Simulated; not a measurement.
Wanted: the native input for a run.

| Quantity | Value |
| --- | --- |
| Task | relaxation of cell and atoms |
| Functional | PBEsol |
| Potentials or basis | built-in PAW |
| Cutoff | 420 eV (not typed: the program's choice for these potentials) |
| k mesh | 10 × 10 × 4 |
| Occupations | fermi-dirac, width 0.05 eV |
| Spin | no spin polarisation |
| Target pressure | 20 GPa |
| Target pressure (GPa) | 20 |

Al2O3:

```xyz
5
Lattice="3.0175 0.0000 0.0000 -1.5087 2.6132 0.0000 0.0000 0.0000 7.5746" Properties=species:S:1:pos:R:3 pbc="T T T"
Al    0.0000    0.0000    5.4693
Al    0.0000    0.0000    2.1054
O     0.0000    0.0000    3.7873
O     1.5087    0.8711    6.0638
O     0.0000    1.7421    1.5108
```

Measurements of this composition are mostly on another form, of space group No. 167.

One way to write it, as run:

input.yaml

```yaml
crystal:
  lattice:
    - [3.017482544, 0.0, 0.0]
    - [-1.508741272, 2.6132165386, 0.0]
    - [0.0, 0.0, 7.5746360022]
  atoms:
    - { symbol: Al, position: [0.0, 0.0, 0.722049] }
    - { symbol: Al, position: [0.0, 0.0, 0.277951] }
    - { symbol: O, position: [0.0, 0.0, 0.5] }
    - { symbol: O, position: [0.6666666667, 0.3333333333, 0.800546] }
    - { symbol: O, position: [0.3333333333, 0.6666666667, 0.199454] }
hamiltonian:
  xc: pbesol
  pseudopotentials: { kind: paw }
kpoints:
  mp_grid: { grid: [10, 10, 4] }
scf:
  occupations: { method: fermi_dirac, width: 0.05 }
output:
  forces: true
  stress: true
  eigenvalues: true
  write_density: true
  write_potential: true
  elf: true
  volumetric_format: npy
relax:
  f_tol: 0.01
  max_steps: 40
  cell: { stress_tol: 0.05, p_target: 20.0 }
```

Potentials or basis: built-in PAW.

The run is started by

```console
$ dft run input.yaml --threads 2 --pin off --max-ram 5632MiB --backend cpu --events-out ev --progress --plain --runs-dir out
```

Results of the run:

* Relaxed volume: 9.65 Å³/atom
* Relaxed cell: a = 2.891 Å, b = 2.891 Å, c = 6.669 Å, α = 90.00°, β = 90.00°, γ = 120.00°
* Space group after relaxing (to 0.05 Å): P-3m1 (No. 164)
* Energy change on relaxing (the enthalpy is what falls): +88.0 meV/atom
* Ionic steps: 13
* Pressure after relaxing: 20.0 GPa
* Band gap on the k mesh: 2.92 eV, direct

Caveat: the volume moved by over 15 %; the plane-wave basis is chosen anew once the cell has moved, so the energies of steps on either side of that aren't comparable; the pressure holds a Pulay correction of +0.8 GPa for the finite cutoff; the PAW data sets come from PBE, with cores solved anew for the run's functional, which leaves a small shift of forces and pressure.

It took 13 s on 2 threads of INTEL(R) XEON(R) PLATINUM 8581C CPU @ 2.10GHz (Emerald Rapids), on a shared host, peak memory 0.43 GiB.
